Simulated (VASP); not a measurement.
# Si11C12 (a cell with a defect) in VASP: further runs

Runs on Si11C12 (a cell with a defect). Level: PBEsol. Tasks: single point, relaxation of the atoms.

Program: VASP 6.6.1. These are calculated values, not measurements. Logs are shortened: lines on timing, memory, paths and dates and some standing lists are left out, and cuts for length are marked.

### Step 1. The crystal as given

The cell holds a defect, 23 atoms: a = 9.245 Å, b = 6.163 Å, c = 6.163 Å, α = 60.00°, β = 60.00°, γ = 60.00°.

### Step 2. Single point, PBEsol, collinear spin, ferromagnetic start

INCAR

```
SYSTEM = Si11C12
PREC     = Accurate       ! precision mode
ENCUT    = 450            ! plane-wave cutoff, eV
EDIFF    = 1E-5           ! SCF threshold, eV
ISMEAR   = 0              ! smearing method
SIGMA    = 0.03           ! smearing width, eV
LREAL    = Auto         
LASPH    = .True.         ! aspherical terms in the spheres
NELM     = 120            ! most SCF steps
ALGO     = Normal         ! electronic algorithm
ISIF     = 2              ! what is computed and relaxed
LWAVE    = .False.        ! write WAVECAR
LCHARG   = .False.        ! write CHGCAR
ISPIN    = 2              ! spin polarisation
MAGMOM   = 0 0 0 0 0 0 0 0 0 0 0 0.75 0.75 0.75 0 0 0 0 0 0.75 0 0 0 ! initial moments
LORBIT   = 11             ! projections on sites
NUPDOWN  = 3              ! fixed moment
GGA      = PS             ! functional
NELECT   = 93.0         
KPAR     = 4
```

KPOINTS

```
regular mesh
0
Gamma
  2 3 3
  0 0 0
```

POSCAR

```
Si11C12
1.0
    0.0000000000      6.5370000000      6.5370000000
    4.3580000000      0.0000000000      4.3580000000
    4.3580000000      4.3580000000      0.0000000000
Si C
11 12
Direct
    0.0000000000      0.0000000000      0.5000000000
    0.0000000000      0.5000000000      0.0000000000
    0.0000000000      0.5000000000      0.5000000000
    0.3333330000      0.0000000000      0.0000000000
    0.3333330000      0.0000000000      0.5000000000
    0.3333330000      0.5000000000      0.0000000000
    0.3333330000      0.5000000000      0.5000000000
    0.6666670000      0.0000000000      0.0000000000
    0.6666670000      0.0000000000      0.5000000000
    0.6666670000      0.5000000000      0.0000000000
    0.6666670000      0.5000000000      0.5000000000
    0.0833333333      0.1250000000      0.1250000000
    0.0833333333      0.1250000000      0.6250000000
    0.0833333333      0.6250000000      0.1250000000
    0.0833333333      0.6250000000      0.6250000000
    0.4166663333      0.1250000000      0.1250000000
    0.4166663333      0.1250000000      0.6250000000
    0.4166663333      0.6250000000      0.1250000000
    0.4166663333      0.6250000000      0.6250000000
    0.7500003333      0.1250000000      0.1250000000
    0.7500003333      0.1250000000      0.6250000000
    0.7500003333      0.6250000000      0.1250000000
    0.7500003333      0.6250000000      0.6250000000
```

Potentials or basis: VASP PAW PBE potentials, release 64 (Si, C).

Launch:

```console
$ cat potpaw_PBE.64/Si/POTCAR potpaw_PBE.64/C/POTCAR > POTCAR
$ mpirun -np 4 vasp_std > vasp.out
```

OUTCAR:

```text
SYSTEM = Si11C12
   PREC = Accurate
   ENCUT = 450
   EDIFF = 1E-5
   ISMEAR = 0
   LREAL = Auto
   LASPH = .True.
   NELM = 120
   ISIF = 2
   ISPIN = 2
   LORBIT = 11
   NUPDOWN = 3
   GGA = PS
   NELECT = 93.0

 ion  position               nearest neighbor table
   1  0.000  0.000  0.500-  21 1.89  13 1.89  15 1.89  12 1.89   5 3.08   9 3.08   8 3.08  11 3.08
                             4 3.08   7 3.08   3 3.08   2 3.08   3 3.08   2 3.08
   2  0.000  0.500  0.000-  22 1.89  14 1.89  15 1.89  12 1.89   6 3.08  10 3.08   8 3.08  11 3.08
                             7 3.08   4 3.08   3 3.08   3 3.08   1 3.08   1 3.08
   3  0.000  0.500  0.500-  23 1.89  15 1.89  13 1.89  14 1.89   7 3.08  11 3.08  10 3.08   9 3.08
                             6 3.08   5 3.08   2 3.08   1 3.08   1 3.08   2 3.08
   4  0.333  0.000  0.000-  12 1.89  16 1.89  17 1.89  18 1.89   1 3.08   2 3.08   5 3.08   6 3.08
                             5 3.08   7 3.08   6 3.08   7 3.08   9 3.08  10 3.08   8 3.08
   5  0.333  0.000  0.500-  13 1.89  17 1.89  16 1.89  19 1.89   1 3.08   3 3.08   4 3.08   7 3.08
                             4 3.08   6 3.08   6 3.08   7 3.08   8 3.08  11 3.08   9 3.08
   6  0.333  0.500  0.000-  14 1.89  18 1.89  16 1.89  19 1.89   2 3.08   3 3.08   4 3.08   7 3.08
                             5 3.08   7 3.08   4 3.08   5 3.08  11 3.08   8 3.08  10 3.08
   7  0.333  0.500  0.500-  15 1.89  19 1.89  18 1.89  17 1.89   3 3.08   2 3.08   1 3.08   5 3.08
                             6 3.08   4 3.08   6 3.08   4 3.08   5 3.08  10 3.08   9 3.08  11 3.08
   8  0.667  0.000  0.000-  20 1.89  21 1.89  22 1.89  16 1.89   1 3.08   2 3.08   9 3.08   9 3.08
                            11 3.08  10 3.08  10 3.08  11 3.08   5 3.08   6 3.08   4 3.08
   9  0.667  0.000  0.500-  21 1.89  20 1.89  23 1.89  17 1.89   1 3.08   3 3.08  11 3.08   8 3.08
                            10 3.08   8 3.08  10 3.08  11 3.08   7 3.08   4 3.08   5 3.08
  10  0.667  0.500  0.000-  22 1.89  20 1.89  23 1.89  18 1.89   2 3.08   3 3.08  11 3.08   8 3.08
                             9 3.08  11 3.08   8 3.08   9 3.08   7 3.08   4 3.08   6 3.08
  11  0.667  0.500  0.500-  23 1.89  22 1.89  21 1.89  19 1.89   3 3.08   2 3.08   1 3.08   9 3.08
                             8 3.08  10 3.08  10 3.08   8 3.08   9 3.08   5 3.08   6 3.08   7 3.08
  12  0.083  0.125  0.125-   4 1.89   2 1.89   1 1.89
  13  0.083  0.125  0.625-   5 1.89   1 1.89   3 1.89
  14  0.083  0.625  0.125-   6 1.89   2 1.89   3 1.89
  15  0.083  0.625  0.625-   7 1.89   3 1.89   1 1.89   2 1.89
  16  0.417  0.125  0.125-   4 1.89   5 1.89   6 1.89   8 1.89
  17  0.417  0.125  0.625-   5 1.89   4 1.89   7 1.89   9 1.89
  18  0.417  0.625  0.125-   6 1.89   4 1.89   7 1.89  10 1.89
  19  0.417  0.625  0.625-   7 1.89   6 1.89   5 1.89  11 1.89
  20  0.750  0.125  0.125-   8 1.89   9 1.89  10 1.89
  21  0.750  0.125  0.625-   1 1.89   9 1.89   8 1.89  11 1.89
  22  0.750  0.625  0.125-   2 1.89  10 1.89   8 1.89  11 1.89
  23  0.750  0.625  0.625-   3 1.89  11 1.89  10 1.89   9 1.89

  LATTYP: Found a face centered orthorhombic cell.
 ALAT       =     6.1631427048
 B/A-ratio  =     1.7320508076
 C/A-ratio  =     2.4494897428

  Lattice vectors:

 A1 = (   0.0000000000,   6.5370000000,   6.5370000000)
 A2 = (  -4.3580000000,   2.1790000000,   6.5370000000)
[... 230 lines left out ...]
  band No.  band energies     occupation
      1      -8.1372      1.00000
      2      -6.1470      1.00000
      3      -5.8207      1.00000
      4      -4.7362      1.00000
      5      -4.6503      1.00000
      6      -4.5396      1.00000
[... 477 lines left out ...]
     57      12.8686      0.00000
     58      13.1091      0.00000
 Fermi energy:         7.2920608150

 spin component 2

 k-point     1 :       0.0000    0.0000    0.0000
  band No.  band energies     occupation
      1      -8.0442      1.00000
      2      -6.0930      1.00000
      3      -5.6064      1.00000
      4      -4.6347      1.00000
      5      -4.5827      1.00000
      6      -4.4678      1.00000
[... 477 lines left out ...]
     57      13.0651      0.00000
     58      13.2567      0.00000
 [bands above 58 left out]

------------------------ aborting loop because EDIFF is reached ----------------------------------------

  FORCE on cell =-STRESS in cart. coord.  units (eV):
  Direction    XX          YY          ZZ          XY          YZ          ZX
  --------------------------------------------------------------------------------------
  -------------------------------------------------------------------------------------
  Total        8.2508135      8.6637993      8.6637993      0.3038949      0.0073791      0.3038954
  in kB       53.2383296     55.9031183     55.9031183      1.9608803      0.0476136      1.9608836
  external PRESSURE =      55.0148554 kB  Pullay stress =       0.0000000 kB

 VOLUME and BASIS-vectors are now :
 -----------------------------------------------------------------------------
  energy-cutoff  :      450.00
  volume of cell :      248.30
      direct lattice vectors                 reciprocal lattice vectors
     0.000000000  6.537000000  6.537000000    -0.076487685  0.076487685  0.076487685
     4.358000000  0.000000000  4.358000000     0.114731528 -0.114731528  0.114731528
     4.358000000  4.358000000  0.000000000     0.114731528  0.114731528 -0.114731528

 POSITION                                       TOTAL-FORCE (eV/Angst)
 -----------------------------------------------------------------------------------
      2.17900      2.17900      0.00000        -0.103612      0.126260      0.095882
      2.17900      0.00000      2.17900        -0.103612      0.095882      0.126260
      4.35800      2.17900      2.17900        -0.081023      0.102679      0.102679
      0.00000      2.17900      2.17900         0.135413     -0.788639     -0.788639
      2.17900      4.35800      2.17900         0.808823     -0.153542     -0.772140
      2.17900      2.17900      4.35800         0.808823     -0.772140     -0.153542
[... 15 lines left out ...]
      3.26850      5.44750      7.62650         0.138731     -0.297640     -0.150936
      5.44750      7.62650      7.62650         0.300258     -0.140055     -0.140055
 -----------------------------------------------------------------------------------
    total drift:                               -0.004504      0.000625      0.000625

  FREE ENERGIE OF THE ION-ELECTRON SYSTEM (eV)
  ---------------------------------------------------
  free  energy   TOTEN  =      -168.8088090871 eV

  energy  without entropy=     -168.8088090871  energy(sigma->0) =     -168.80880909

 total charge

# of ion       s       p       d       tot
------------------------------------------
    1        0.712   0.981   0.000   1.693
    2        0.712   0.981   0.000   1.693
    3        0.712   0.982   0.000   1.694
    4        0.714   0.982   0.000   1.696
    5        0.713   0.982   0.000   1.694
    6        0.713   0.982   0.000   1.694
[... 15 lines left out ...]
   22        0.837   1.709   0.000   2.546
   23        0.837   1.710   0.000   2.547
--------------------------------------------------
tot         17.977  30.683   0.000  48.660

 magnetization (x)

# of ion       s       p       d       tot
------------------------------------------
    1       -0.003  -0.003   0.000  -0.006
    2       -0.003  -0.003   0.000  -0.006
    3       -0.003  -0.004   0.000  -0.007
    4       -0.000   0.006   0.000   0.006
    5       -0.002  -0.001   0.000  -0.002
    6       -0.002  -0.001   0.000  -0.002
[... 15 lines left out ...]
   22        0.000   0.010   0.000   0.010
   23       -0.000   0.005   0.000   0.005
--------------------------------------------------
tot          0.156   1.386   0.000   1.543
```

stdout:

```text
POSCAR found type information on POSCAR SiC
 POSCAR found :  2 types and      23 ions
 scaLAPACK will be used
 -----------------------------------------------------------------------------
|                                                                             |
|                                                                             |
|     You enforced a specific xc type in the INCAR file but a different       |
|     I HOPE YOU KNOW WHAT YOU ARE DOING!                                     |
|                                                                             |
 -----------------------------------------------------------------------------

 LDA part: xc-table for (Slater+PW92), standard interpolation
 POSCAR, INCAR and KPOINTS ok, starting setup
 FFT: planning ... GRIDC
 FFT: planning ... GRID_SOFT
 FFT: planning ... GRID
 WAVECAR not read
 entering main loop
 the old and the new charge density differ
 old charge density:    92.00000 new   93.00000
BRMIX: very serious problems
 the old and the new charge density differ
 old charge density:    92.00000 new   93.00000
BRMIX: very serious problems
 the old and the new charge density differ
 old charge density:    92.00000 new   93.00000
BRMIX: very serious problems
 the old and the new charge density differ
 old charge density:    92.00000 new   93.00000
    0.289E+01
```

It took 2.2 min on 4 MPI ranks of Intel Xeon 6975P-C (Granite Rapids), shared host; peak memory 0.54 GiB.

Results:

```yaml
Free_energy: -168.8088 eV
Largest_force: 1.740 eV/Å
Net_moment: 3.00 μB per cell
Site_moments: Si -0.01, +0.01, -0.00; C +0.37, +0.36, +0.01, +0.08, +0.02, +0.31 μB
Valence_electrons_inside_the_program's_atomic_spheres: Si 1.69, 1.70; C 2.41, 2.55, 2.54
```

Forces on the atoms (eV/Å):
```
Si  -0.104  0.126  0.096
Si  -0.104  0.096  0.126
Si  -0.081  0.103  0.103
Si   0.135 -0.789 -0.789
Si   0.809 -0.154 -0.772
Si   0.809 -0.772 -0.154
Si   0.178 -0.211 -0.211
Si  -0.128  0.876  0.876
Si  -0.768  0.026  0.789
Si  -0.768  0.789  0.026
Si  -0.153  0.136  0.136
C    0.842  0.879  0.879
C   -0.942 -0.787  0.918
C   -0.942  0.918 -0.787
C    0.015 -0.011 -0.011
C   -0.102  0.022  0.022
C   -0.024  0.078  0.121
C   -0.024  0.121  0.078
C   -0.235  0.143  0.143
C    1.010 -1.002 -1.002
C    0.139 -0.151 -0.298
C    0.139 -0.298 -0.151
C    0.300 -0.140 -0.140
```

Caveat: the k mesh is coarse (spacing up to 0.42 Å⁻¹), so the values aren't converged; the cell is charged against a uniform background, so pressure and absolute levels hang on convention; the cutoff is under 1.25 times the usual one of these potentials, so pressure, stress and relaxed cells hold a basis-set (Pulay) error; the PAW data sets were made with another functional, which shifts forces and pressure a little; the total moment is fixed, so each spin has its own Fermi level.

(Continued in part 2 of 3.)
